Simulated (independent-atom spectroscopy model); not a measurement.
Data sheet for Ba₂ZnAs₂ from an independent-atom model

Density 5.399 g/cm³ (from a cell in the Crystallography Open Database); formula mass 490 g/mol; mass fractions Ba 56.1 %, Zn 13.3 %, As 30.6 %.

**Photoelectron survey.** Simulated survey. Each area is atoms × Dirac-Hartree-Slater cross section × dipole angular factor (unpolarised light) × TPP-2M mean free path, with flat transmission and tabulated elemental binding energies, so there are no chemical shifts. The TPP-2M gap parameter is set to 0, which shortens the paths if the solid is an insulator. Listed are full shells bound by more than 14 eV, with kinetic energy above 150 eV and area above 1 % of the strongest (a doublet is listed only if both partners pass the cuts on binding and kinetic energy, and then whole if its stronger partner passes 1 %); Auger lines and the 2s levels of N, O and F are left out, and shallow levels are bands in real solids.

Conditions: photon energy 1253.6 eV, 54.7° between source and analyser.

```
binding energy (eV)  assignment  relative intensity
               14.8    Ba 5p3/2                 2.8
               17.0    Ba 5p1/2                 1.4
               30.3       Ba 5s                 1.4
               41.7       As 3d                16.1
               88.6    Zn 3p3/2                 6.9
               89.9    Ba 4d5/2                25.5
               91.4    Zn 3p1/2                 3.5
               92.6    Ba 4d3/2                17.6
              139.8       Zn 3s                 3.4
              141.2    As 3p3/2                18.6
              146.2    As 3p1/2                 9.6
              178.6    Ba 4p3/2                16.9
              192.0    Ba 4p1/2                 8.0
              204.7       As 3s                 8.2
              253.5       Ba 4s                 6.6
              780.5    Ba 3d5/2               100.0
              795.7    Ba 3d3/2                67.2
             1021.8    Zn 2p3/2                23.2
             1044.9    Zn 2p1/2                11.2
```

**X-ray optical constants.** With n = 1 − δ + iβ, δ and β are computed by summing Henke factors over the formula unit; they are rough near edges. The attenuation length counts photoabsorption alone, and no critical angle is given where β exceeds 0.3 δ.

```csv
hν (eV),δ,β,attenuation length (μm),critical angle (°)
183.3,1.202e-02,6.261e-03,0.0860,–
330,4.337e-03,2.080e-03,0.144,–
345,4.038e-03,1.887e-03,0.152,–
1470,3.428e-04,1.828e-04,0.367,–
1486.7,3.380e-04,1.764e-04,0.376,–
2293.2,1.701e-04,4.333e-05,0.993,1.06
5414.7,2.864e-05,4.209e-06,4.33,0.434
14500,4.509e-06,3.130e-07,21.7,0.172
17479.3,3.117e-06,1.561e-07,36.2,0.143
22162.9,1.936e-06,6.377e-08,69.8,0.113
```

The total electron density is 1.38 per Å³.

**Electron-excited X-ray lines.** Line intensities are computed for a thin foil, without absorption or detector efficiency. Only a fixed set of main lines is modelled (Kα, Kβ; from Sc Lℓ, Lη, Lα, Lβ1-4,6,15, Lγ1-3; from Gd Mα and Mβ, which are rough), and Siegbahn partners within 80 eV are merged at their weighted mean. Lines under 0.5 % are left out.

Conditions: 100 keV beam, spectrum up to 10 keV.

| energy (keV) | assignment | relative intensity |
| --- | --- | --- |
| 0.884 | Zn Lℓ | 2.8 |
| 0.907 | Zn Lη | 1.0 |
| 1.012 | Zn Lα1,2 | 50.3 |
| 1.035 | Zn Lβ1 | 19.6 |
| 1.107 | Zn Lβ3,4 | 2.6 |
| 1.120 | As Lℓ | 4.7 |
| 1.155 | As Lη | 1.8 |
| 1.282 | As Lα1,2 | 100.0 |
| 1.317 | As Lβ1 | 42.2 |
| 1.384 | As Lβ3,4 | 5.9 |
| 3.954 | Ba Lℓ | 3.3 |
| 4.331 | Ba Lη | 1.1 |
| 4.465 | Ba Lα1,2 | 86.8 |
| 4.827 | Ba Lβ1 | 38.4 |
| 4.897 | Ba Lβ3,4 | 15.1 |
| 4.994 | Ba Lβ6 | 0.75 |
| 5.157 | Ba Lβ2,15 | 13.7 |
| 5.531 | Ba Lγ1 | 6.2 |
| 5.804 | Ba Lγ2,3 | 3.5 |
| 8.631 | Zn Kα1,2 | 40.6 |
| 9.572 | Zn Kβ1,3 | 5.6 |
